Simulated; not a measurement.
## Epitaxial strain in Cu: moduli and critical thickness

Theory: DFT r2SCAN, scalar-relativistic, plane waves, PAW. Settings: 500 eV cutoff, 20×20×14 k-mesh, Gaussian smearing of 0.10 eV, no spin polarisation.

The relaxed crystal:

```
Cu
1.0
     1.78833    1.78833    0.00000
    -1.78833    1.78833    0.00000
     0.00000    0.00000    3.57666
Cu
2
Direct
  0.00000 0.00000 0.00000
  0.50000 0.50000 0.50000
```

The a-b plane is strained alike in both directions, as on a substrate, while c and the atoms relax within the symmetry that the strain leaves. Stress is positive in compression; energies are free energies at the smearing used, per atom. In a metal the modulus and the response of c depend on the k mesh and the smearing, and in simple metals such as Al they can be off by tens of per cent.

```tsv
strain (%)	c (Å)	σ in plane (GPa)	ΔE (meV/atom)
-6.0	3.8641	14.60	54.91
-4.0	3.7693	8.39	22.47
-2.0	3.6721	3.70	5.39
+0.0	3.5767	0.08	0.00
+2.0	3.4724	-2.31	3.21
+4.0	3.3616	-3.58	11.55
```

Problem. Get the biaxial modulus twice, from the stresses and from the energies of the innermost pair.

Solution. From stress: M = −Δσ/Δε = (3.70 − (-2.31)) / 0.040 = 150 GPa. Two in-plane directions each store σε/2, so the energy density is Mε²: M = (mean ΔE)/(V ε²) = 4.30 meV / (11.439 Å³ × 0.020²) × 0.16022 GPa Å³/meV = 150 GPa. The two agree.

Problem. How well does Mε², with M from the stresses, predict the outermost points?

Solution. 38.6 meV predicted against 54.9 computed at -6.0 %; 17.2 meV predicted against 11.6 computed at +4.0 %. Compression costs more than stretching, the usual sign of bonds that stiffen as they shorten.

Problem. How does c respond, and up to what thickness can a film with 1 % or 2 % misfit stay coherent on a thick substrate?

Solution. c answers with ε_c = −1.40 ε. In an isotropic solid that ratio is 2ν/(1 − ν), so ν = r/(2 + r) = 0.41. A film of thickness h stores Mε²h per area, 15.0 mJ/m² per nm at 1 %. The Matthews–Blakeslee balance for pure edge misfit dislocations, h = b/(8πf(1 + ν)) × (ln(h/b) + 1), with b taken as the in-plane vector a = 2.53 Å, solved by iteration, gives 2.3 nm at f = 1 % and 0.7 nm at 2 %. This is an isotropic estimate in which the moduli cancel; the real Burgers vector, glide system, anisotropy and slow kinetics can shift it by a factor of a few, mostly upward.

Wall times with 2 atoms in the input, where recorded: r2SCAN single point, 30 s on one thread of Arm Neoverse V2; r2SCAN cell relaxation (5 runs), 6.6 to 8.7 min each on one thread of Intel Xeon at 2.5 GHz (Skylake/Cascade Lake). Launch command: `dft run input.yaml --threads 1 --pin off --max-ram 2560MiB --backend cpu --events-out ev --progress --plain --runs-dir out`. The times give a sense of scale, and aren't a controlled comparison. The hosts were shared, so the times are rough. The program was a development build.
